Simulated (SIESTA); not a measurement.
Crystal: MnO.

```
Mn O
1.0
     0.00000    2.22200    2.22200
     2.22200    0.00000    2.22200
     2.22200    2.22200    0.00000
Mn O
1 1
Direct
  0.00000 0.00000 0.00000
  0.50000 0.50000 0.50000
```

Base run:

```yaml
Program: SIESTA 5.4.2
Functional: PBE
Potentials_or_basis: PseudoDojo 0.4 standard (PBE files)
Basis: DZP (energy shift 0.003 Ry; two zetas on semicore shells)
Grid_cutoff: 800 Ry
Energy_shift: 0.003 Ry
k_mesh: 10 × 10 × 10
Occupations: fermi-dirac, width 0.05 eV
Spin: collinear spin, ferromagnetic start
Starting_moments: "[4.0, 0.0] μB"
Fixed_moment: 2 μB
```

Its results: pressure -29.0 GPa; site moments Mn +2.07; O -0.07 μB.

Problem. The run is repeated on the same cell with these changes: fixed moment from 2 μB to 5 μB. What comes out?

Solution. Pressure 5.9 GPa; site moments Mn +4.79; O +0.21 μB.

Caveats: short orbitals over semicore shells can move pressures by several GPa; the basis of atomic orbitals isn't converged, which shifts pressures, moduli and gaps; the total moment is fixed, so each spin has its own Fermi level; a cell with one magnetic atom can't hold antiferromagnetic order, which such compounds often take; the moment is held away from its start (some runs); the pressure on the cell as given is tens of GPa (some runs).

Time and hardware: of two timed runs behind this (PBE single point; inputs of 2 atoms), the shorter took 65 s of wall time and the longer 88 s, on one thread of Intel Xeon 6975P-C (Granite Rapids). Launch command: `siesta < MnO.fdf > MnO.out 2>&1`. The hosts were shared, so the times are rough.
